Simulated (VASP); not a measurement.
# BaO (P6_3/mmc) in VASP: settings compared, part 2 of 2

VASP 6.6.1. The steps go on from the part before.

### 3 Relaxation of cell and atoms, LDA

The input, INCAR:

```
SYSTEM = BaO
PREC = Accurate
ENCUT = 600
EDIFF = 1E-7
ISMEAR = 0
SIGMA = 0.02
LREAL = .False.
LASPH = .True.
NELM = 80
ALGO = Fast
ISIF = 3
LWAVE = .False.
LCHARG = .False.
GGA = CA
IBRION = 2
NSW = 90
EDIFFG = -0.005
```

The input, KPOINTS:

```
Automatic mesh
0
Gamma
  9 9 4
  0 0 0
```

The input, POSCAR:

```
BaO
1.0
    3.8186334600      0.0000000000      0.0000000000
   -1.9093167300      3.3070335900      0.0000000000
    0.0000000000      0.0000000000      6.6541991900
Ba O
2 2
Direct
    0.3333333300      0.6666666700      0.2500000000
    0.6666666700      0.3333333300      0.7500000000
    0.0000000000      0.0000000000      0.5000000000
    0.0000000000      0.0000000000      0.0000000000
```

Potentials or basis: VASP PAW LDA potentials, release 64 (Ba_sv, O).

On the command line:

```bash
cat potpaw_LDA.64/Ba_sv/POTCAR potpaw_LDA.64/O/POTCAR > POTCAR
mpirun -np 1 vasp_std > vasp.out
```

OUTCAR:

```text
SYSTEM = BaO
   PREC = Accurate
   ENCUT = 600
   EDIFF = 1E-7
   ISMEAR = 0
   LREAL = .False.
   LASPH = .True.
   NELM = 80
   ISIF = 3
   GGA = CA
   IBRION = 2
   NSW = 90
   EDIFFG = -0.005

 ion  position               nearest neighbor table
   1  0.333  0.667  0.250-   3 2.76   4 2.76   3 2.76   4 2.76   3 2.76   4 2.76   2 3.99   2 3.99
                             2 3.99   2 3.99   2 3.99   2 3.99
   2  0.667  0.333  0.750-   3 2.76   4 2.76   3 2.76   4 2.76   3 2.76   4 2.76   1 3.99   1 3.99
                             1 3.99   1 3.99   1 3.99   1 3.99
   3  0.000  0.000  0.500-   1 2.76   2 2.76   2 2.76   1 2.76   2 2.76   1 2.76
   4  0.000  0.000  0.000-   1 2.76   2 2.76   2 2.76   1 2.76   2 2.76   1 2.76

  LATTYP: Found a hexagonal cell.
 ALAT       =     3.8186334600
 C/A-ratio  =     1.7425603320

  Lattice vectors:

 A1 = (   3.8186334600,   0.0000000000,   0.0000000000)
 A2 = (  -1.9093167300,   3.3070335900,   0.0000000000)
 A3 = (   0.0000000000,   0.0000000000,   6.6541991900)

Analysis of symmetry for initial positions (statically):
=====================================================================
 Subroutine PRICEL returns:
 Original cell was already a primitive cell.

 Routine SETGRP: Setting up the symmetry group for a
 hexagonal supercell.

 Subroutine GETGRP returns: Found 24 space group operations
 (whereof 12 operations were pure point group operations)
 out of a pool of 24 trial point group operations.

The static configuration has the point symmetry D_3d.
 The point group associated with its full space group is D_6h.

Analysis of symmetry for dynamics (positions and initial velocities):
=====================================================================
 Subroutine PRICEL returns:
 Original cell was already a primitive cell.

 Routine SETGRP: Setting up the symmetry group for a
 hexagonal supercell.

 Subroutine GETGRP returns: Found 24 space group operations
[... 137 lines left out ...]
   LEPSILON=     F    determine dielectric tensor
   LRPA    =     F    only Hartree local field effects (RPA)
 conjugate gradient relaxation of ions
 non-spin polarized calculation
 RMM-DIIS sequential band-by-band and
 Gauss-broadening in eV      SIGMA  =   0.02
  energy-cutoff  :      600.00
  volume of cell :       84.03
 maximum number of plane-waves:      2834
 NGX is ok and might be reduce to    32
   NGX = 15   NGY = 15   NGZ = 27

--------------------------------------- Ionic step        1  -------------------------------------------

 number of electron      31.9999997 magnetization

 Free energy of the ion-electron system (eV)
  ---------------------------------------------------
  ext. energy  EPLUGINS =         0.00000000
  ---------------------------------------------------
  free energy    TOTEN  =       -26.16574120 eV

  energy without entropy =      -26.16574120  energy(sigma->0) =      -26.16574120

------------------------ aborting loop because EDIFF is reached ----------------------------------------

  FORCE on cell =-STRESS in cart. coord.  units (eV):
  Direction    XX          YY          ZZ          XY          YZ          ZX
  --------------------------------------------------------------------------------------
  -------------------------------------------------------------------------------------
  Total       -2.2569153     -2.2569153     -2.5203066      0.0000000      0.0000000      0.0000000
  in kB      -43.0312007    -43.0312009    -48.0531191      0.0000000      0.0000000      0.0000000
  external PRESSURE =     -44.7051736 kB  Pullay stress =       0.0000000 kB
[... 139 lines left out ...]
--------------------------------------- Ionic step        5  -------------------------------------------

 number of electron      32.0000001 magnetization

 Free energy of the ion-electron system (eV)
  ---------------------------------------------------
  ext. energy  EPLUGINS =         0.00000000
  ---------------------------------------------------
  free energy    TOTEN  =       -26.23990275 eV

  energy without entropy =      -26.23990275  energy(sigma->0) =      -26.23990275

 E-fermi :   2.0821     XC(G=0): -10.4120

 val. band max:        1.9977558806   @ k =   0.0000   0.0000   0.0000
 cond. band min:       4.3098529409   @ k =   0.4444  -0.0000   0.0000
 fundamental gap:      2.3120970603
 Fermi energy:         2.0820623713

 k-point     1 :       0.0000    0.0000    0.0000
  band No.  band energies     occupation
      1     -23.7905      2.00000
      2     -23.4970      2.00000
      3     -13.8202      2.00000
      4     -12.8514      2.00000
      5      -8.2151      2.00000
      6      -8.1608      2.00000
[... 541 lines left out ...]
     19       8.2021      0.00000
     20       8.2021      0.00000

 [... further k-points ...]

------------------------ aborting loop because EDIFF is reached ----------------------------------------

  FORCE on cell =-STRESS in cart. coord.  units (eV):
  Direction    XX          YY          ZZ          XY          YZ          ZX
  --------------------------------------------------------------------------------------
  -------------------------------------------------------------------------------------
  Total        0.0024153      0.0024153      0.0042348      0.0000000     -0.0000000      0.0000000
  in kB        0.0489831      0.0489831      0.0858820      0.0000000     -0.0000000      0.0000000
  external PRESSURE =       0.0612828 kB  Pullay stress =       0.0000000 kB
[... 19 lines left out ...]
  FREE ENERGIE OF THE ION-ELECTRON SYSTEM (eV)
  ---------------------------------------------------
  free  energy   TOTEN  =       -26.2399027525 eV

  energy  without entropy=      -26.2399027525  energy(sigma->0) =      -26.23990275

 reached required accuracy - stopping structural energy minimisation
```

Run time: 4.4 min. Hardware: 1 thread of Intel Xeon Platinum 8259CL at 2.50GHz (Skylake/Cascade Lake), shared host; peak memory 0.24 GiB.

What came out:

```yaml
Free_energy: -26.2399 eV
Relaxed_volume: 19.75 Å³/atom
Relaxed_cell: a = 3.741 Å, b = 3.741 Å, c = 6.519 Å, α = 90.00°, β = 90.00°, γ = 120.00°
Space_group_after_relaxing_to_0.05_Å: P6_3/mmc (No. 194)
Energy_gained_by_relaxing: 18.5 meV/atom
Ionic_steps: 5
Pressure_after_relaxing: 0.0 GPa
Band_gap_on_the_k_mesh: 2.31 eV, indirect (least direct gap 2.34 eV)
```

The path:
| step | energy change (eV) | largest force (eV/Å) | pressure (GPa) | volume (Å³) |
| --- | --- | --- | --- | --- |
| 1 | 0.0000 | 0.0000 | -4.47 | 84.03 |
| 2 | -0.0612 | 0.0000 | 2.16 | 77.10 |
| 3 | -0.0740 | 0.0000 | -0.01 | 79.03 |
| 4 | -0.0742 | 0.0000 | 0.00 | 79.01 |
| 5 | -0.0742 | 0.0000 | 0.01 | 79.00 |

Final structure:
```cif
data_structure
_symmetry_space_group_name_H-M 'P 1'
_symmetry_Int_Tables_number 1
_cell_length_a 3.7407
_cell_length_b 3.7407
_cell_length_c 6.5194
_cell_angle_alpha 90.000
_cell_angle_beta 90.000
_cell_angle_gamma 120.000
_cell_volume 79.00
loop_
_atom_site_label
_atom_site_type_symbol
_atom_site_fract_x
_atom_site_fract_y
_atom_site_fract_z
_atom_site_occupancy
Ba1 Ba 0.33333 0.66667 0.25000 1
Ba2 Ba 0.66667 0.33333 0.75000 1
O1 O 0.00000 0.00000 0.50000 1
O2 O 0.00000 0.00000 0.00000 1
```

Levels at points of the mesh, in eV from the valence-band top:
```csv
k point,band 14,band 15,band 16,band 17,band 18,band 19
"(0.00, 0.00, 0.00)",-0.98,-0.98,0.00,3.28,3.92,4.06
"(0.00, 0.00, 0.50)",-1.09,-1.09,-1.09,4.09,4.09,5.76
```

Caveat: spin-orbit coupling is left out, which moves the levels of the heavy elements; an odd mesh through Γ misses points on the zone boundary, where band edges often lie. LDA gaps usually lie below the measured ones, often by a third to a half.
